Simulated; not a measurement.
Crystal: MnAu4.

```
Au Mn
1.0
    -3.26528    3.26528    2.00106
     3.26528   -3.26528    2.00106
     3.26528    3.26528   -2.00106
Au Mn
4 1
Direct
  0.60154 0.20461 0.80616
  0.79539 0.60154 0.39693
  0.20461 0.39846 0.60307
  0.39846 0.79539 0.19384
  0.00000 0.00000 0.00000
```

The cell is a database's computed one.

* Program: an electronic-structure code
* Task: relaxation of cell and atoms
* Functional: LDA
* Potentials or basis: built-in PAW
* Cutoff: 420 eV (not typed: the program's choice for these potentials)
* k mesh: 8 × 8 × 8
* Occupations: fermi-dirac, width 0.05 eV
* Spin: collinear spin, ferromagnetic start
* Starting moments: [0.0, 0.0, 0.0, 0.0, 4.0] μB

At the start: volume 17.07 Å³/atom.

Task: How do energy, volume and symmetry change on relaxing?

Result: It ends after 5 steps and the volume is 15.87 Å³/atom (-7.0 %); space group I4/m (No. 87, to 0.05 Å); moment 3.93 μB per cell.

The path:
```tsv
step	energy change (eV)	largest force (eV/Å)	volume (Å³)
1	0.0000	0.0572	85.34
2	-0.2105	0.0256	80.39
3	-0.2178	0.0033	79.18
4	-0.2181	0.0009	79.37
5	-0.2164	0.0009	79.37
```

Final structure:
```yaml
crystal:
  lattice:
    - [-3.18853, 3.18853, 1.95174]
    - [3.18853, -3.18853, 1.95174]
    - [3.18853, 3.18853, -1.95174]
  atoms:
    - { symbol: Au, position: [0.60162, 0.20518, 0.80680] }
    - { symbol: Au, position: [0.79482, 0.60162, 0.39644] }
    - { symbol: Au, position: [0.20518, 0.39838, 0.60356] }
    - { symbol: Au, position: [0.39838, 0.79482, 0.19320] }
    - { symbol: Mn, position: [0.00000, 0.00000, 0.00000] }
```

Caveat: the plane-wave basis is chosen anew once the cell has moved, so the energies of steps on either side of that aren't comparable; the PAW data sets come from PBE, with cores solved anew for the run's functional, which leaves a small shift of forces and pressure.

Timing: the LDA cell relaxation behind this (5 atoms in its input) took 40 s (wall time) on 2 threads of AMD EPYC 9R45 (Zen 5), with a peak memory of 0.89 GiB. Launch command: `dft run input.yaml --threads 2 --pin off --max-ram 5632MiB --backend cpu --events-out ev --progress --plain --runs-dir out`. The host was shared with other jobs. The program was a development build.
